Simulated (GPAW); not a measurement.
The system is GaN.

```
Ga N
1.0
     3.18000    0.00000    0.00000
    -1.59000    2.75396    0.00000
     0.00000    0.00000    5.16600
Ga N
2 2
Cartesian
  1.5900 0.9180 2.5830
  0.0000 1.8360 0.0000
  1.5900 0.9180 4.5203
  0.0000 1.8360 1.9373
```

* Program: GPAW 26.7.0
* Task: relaxation of cell and atoms
* Functional: r4SCAN
* Potentials or basis: GPAW PAW data sets (gpaw-data 1.2.1)
* Cutoff: 800 eV
* Basis: pw
* k mesh: 7 × 7 × 4
* Occupations: fermi-dirac, width 0.05 eV
* Spin: no spin polarisation

At the start: pressure 6.5 GPa; volume 11.31 Å³/atom.

How do energy, volume and symmetry change on relaxing?

Over 18 steps the energy falls by 9.8 meV/atom and the volume is 11.64 Å³/atom (+2.9 %); space group P6_3mc (No. 186, to 0.05 Å).

Step by step:
```
step  energy change (eV)  largest force (eV/Å)  pressure (GPa)  volume (Å³)
   1              0.0000                0.1097            6.49        45.24
   2             -0.0096                0.0571            5.30        45.46
   3             -0.0304                0.0712            0.53        46.43
   4             -0.0311                0.0580            0.11        46.52
   5             -0.0314                0.0328           -0.10        46.56
   6             -0.0314                0.0214           -0.07        46.56
   7             -0.0315                0.0352           -0.02        46.55
   8             -0.0315                0.0907            0.13        46.51
   9             -0.0315                0.1297            0.25        46.49
  10             -0.0316                0.2672            0.73        46.40
  11             -0.0331                0.1697            0.65        46.41
  12             -0.0356                0.0649            0.51        46.45
  13             -0.0367                0.0544           -0.05        46.57
  14             -0.0376                0.0663           -0.33        46.63
  15             -0.0390                0.0603           -0.51        46.67
  16             -0.0393                0.0549           -0.25        46.61
  17             -0.0392                0.0288            0.01        46.55
  18             -0.0392                0.0076            0.04        46.55
```

Final structure:
```
CELL_PARAMETERS angstrom
3.21174 0.00000 0.00000
-1.60587 2.78145 0.00000
0.00000 0.00000 5.21054
ATOMIC_POSITIONS crystal
Ga 0.66667 0.33333 0.49108
Ga 0.33333 0.66667 0.99090
N 0.66667 0.33333 0.86923
N 0.33333 0.66667 0.36916
```

Caveat: the data sets keep Ga 3d, Li 1s and Be 1s frozen, and some such compounds lay over 1.5 % in volume off other programs; the real-space grid changes only in steps as the cell moves; the PAW data sets were made with another functional, which shifts forces and pressure a little.

The r4SCAN cell relaxation behind this (4 atoms in its input) took 39 min (wall time) on one thread of Arm Neoverse V1. The host was shared, so the time is rough.
